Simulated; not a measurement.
Input, command and steps of a relaxation.

```yaml
crystal:
  lattice:
    - [1.4093532703, 0.81369049, 4.7979273259]
    - [-1.4093532703, 0.81369049, 4.7979273259]
    - [0.0, -1.62738098, 4.7979273259]
  atoms:
    - { symbol: Al, position: [0.0, 0.0, 0.0] }
    - { symbol: Al, position: [0.5, 0.5, 0.5] }
basis:
  ecutwfc: 420
kpoints:
  mp_grid: { grid: [12, 12, 12] }
hamiltonian:
  xc: pbe
scf:
  occupations: { method: gaussian, width: 0.1 }
output:
  forces: true
  stress: true
  eigenvalues: true
relax:
  adjacent_minimum: "off"
  f_tol: 0.025
  max_steps: 70
  cell: { stress_tol: 0.12 }
```

```bash
dft run input.yaml --threads 2 --pin off --max-ram 5120MiB --backend cpu --events-out ev --progress --plain --runs-dir out
```

All numbers below come from an electronic-structure code, DFT PBE, scalar-relativistic, plane waves, PAW.

Of 7 frames 7 are shown, positions in Å and forces in eV/Å; the SCF threshold varies from step to step. Steps run on the plane waves of an earlier cell, with a Pulay correction in the pressure. The basis is chosen afresh for the last frame, the zero of the energies, and can be on the way; energy and pressure step there, also at an unchanged geometry. The mark taken_back stands on steps that the optimiser undid.

```xyz
2
Lattice="1.4094 0.8137 4.7979 -1.4094 0.8137 4.7979 0.0000 -1.6274 4.7979" Properties=species:S:1:pos:R:3:forces:R:3 pbc="T T T" step=1 free_energy_over_end_meV_per_atom=10.53 pressure_GPa=0.13
Al    0.0000    0.0000    0.0000    0.0000    0.0000    0.0000
Al    0.0000    0.0000    7.1969    0.0000    0.0000    0.0000
2
Lattice="1.4232 0.8217 4.6929 -1.4232 0.8217 4.6929 0.0000 -1.6434 4.6929" Properties=species:S:1:pos:R:3:forces:R:3 pbc="T T T" step=2 free_energy_over_end_meV_per_atom=2.21 pressure_GPa=0.20
Al    0.0000    0.0000    0.0000    0.0000    0.0000    0.0000
Al    0.0000    0.0000    7.0393    0.0000    0.0000    0.0000
2
Lattice="1.4624 0.8443 4.4589 -1.4624 0.8443 4.4589 0.0000 -1.6887 4.4589" Properties=species:S:1:pos:R:3:forces:R:3 pbc="T T T" step=3 free_energy_over_end_meV_per_atom=10.46 pressure_GPa=0.31 taken_back
Al    0.0000    0.0000    0.0000    0.0000    0.0000    0.0000
Al    0.0000    0.0000    6.6883    0.0000    0.0000    0.0000
2
Lattice="1.4416 0.8323 4.6230 -1.4416 0.8323 4.6230 0.0000 -1.6646 4.6230" Properties=species:S:1:pos:R:3:forces:R:3 pbc="T T T" step=4 free_energy_over_end_meV_per_atom=0.60 pressure_GPa=-0.64
Al    0.0000    0.0000    0.0000    0.0000    0.0000    0.0000
Al    0.0000    0.0000    6.9344    0.0000    0.0000    0.0000
2
Lattice="1.4345 0.8282 4.6103 -1.4345 0.8282 4.6103 0.0000 -1.6564 4.6103" Properties=species:S:1:pos:R:3:forces:R:3 pbc="T T T" step=5 free_energy_over_end_meV_per_atom=0.23 pressure_GPa=0.34
Al    0.0000    0.0000    0.0000    0.0000    0.0000    0.0000
Al    0.0000    0.0000    6.9155    0.0000    0.0000    0.0000
2
Lattice="1.4345 0.8282 4.6296 -1.4345 0.8282 4.6296 0.0000 -1.6564 4.6296" Properties=species:S:1:pos:R:3:forces:R:3 pbc="T T T" step=6 free_energy_over_end_meV_per_atom=0.11 pressure_GPa=-0.01
Al    0.0000    0.0000    0.0000    0.0000    0.0000    0.0000
Al    0.0000    0.0000    6.9445    0.0000    0.0000    0.0000
2
Lattice="1.4345 0.8282 4.6296 -1.4345 0.8282 4.6296 0.0000 -1.6564 4.6296" Properties=species:S:1:pos:R:3:forces:R:3 pbc="T T T" step=7 free_energy_over_end_meV_per_atom=0.00 pressure_GPa=0.00
Al    0.0000    0.0000    0.0000    0.0000    0.0000    0.0000
Al    0.0000    0.0000    6.9445    0.0000    0.0000    0.0000
```

The run took 6.6 s on 2 threads of Intel(R) Xeon(R) Platinum 8488C (Sapphire Rapids) (shared host), peak memory 0.41 GiB.